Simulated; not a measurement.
Space group Pm-3m (No. 221). a = 3.261 Å, b = 3.261 Å, c = 3.261 Å, α = 90.00°, β = 90.00°, γ = 90.00°
| atom | site | symmetry | x | y | z |
| --- | --- | --- | --- | --- | --- |
| Hf | 1a | m-3m | 0.0000 | 0.0000 | 0.0000 |
| Os | 1b | m-3m | 0.5000 | 0.5000 | 0.5000 |

Equation of state of this HfOs structure (not necessarily the ground state), with shape and atoms relaxed at each volume where symmetry leaves them free. It has no gap at any of these volumes. Computed with an electronic-structure code, DFT PBE, scalar-relativistic, plane waves, PAW.

Cutoff 420 eV; k points 14×14×14 on the computed 2-atom cell (Γ-centred); Gaussian smearing, width 0.10 eV; no spin polarisation.

```json
{"V (Å³/atom)": "15.253", "E − E(largest V) (meV/atom)": "113.83", "P (GPa)": "37.09"}
{"V (Å³/atom)": "15.773", "E − E(largest V) (meV/atom)": "12.69", "P (GPa)": "25.53"}
{"V (Å³/atom)": "16.293", "E − E(largest V) (meV/atom)": "-53.77", "P (GPa)": "15.66"}
{"V (Å³/atom)": "16.813", "E − E(largest V) (meV/atom)": "-90.59", "P (GPa)": "7.21"}
{"V (Å³/atom)": "17.333", "E − E(largest V) (meV/atom)": "-101.89", "P (GPa)": "-0.02"}
{"V (Å³/atom)": "17.853", "E − E(largest V) (meV/atom)": "-91.57", "P (GPa)": "-6.18"}
{"V (Å³/atom)": "18.373", "E − E(largest V) (meV/atom)": "-62.75", "P (GPa)": "-11.47"}
{"V (Å³/atom)": "19.066", "E − E(largest V) (meV/atom)": "0.00", "P (GPa)": "-17.33"}
```

Question: Fit a third-order Birch–Murnaghan equation to E(V).

Answer: V0 = 17.33 Å³/atom, B0 = 222 GPa, B0' = 4.2.

Spin-orbit coupling is left out, which matters for the bands of heavy elements.

Wall-clock times with 2 atoms in the input, where recorded: PBE single point (7 runs), 11 to 18 s each; PBE cell relaxation, 91 s. They ran on one thread of Intel Xeon at 2.5 GHz (Skylake/Cascade Lake). Launch command: `dft run input.yaml --threads 1 --pin off --max-ram 2560MiB --backend cpu --events-out ev --progress --plain --runs-dir out`. The times give a sense of scale, and aren't a controlled comparison. The hosts were shared with other jobs. The program was a development build.
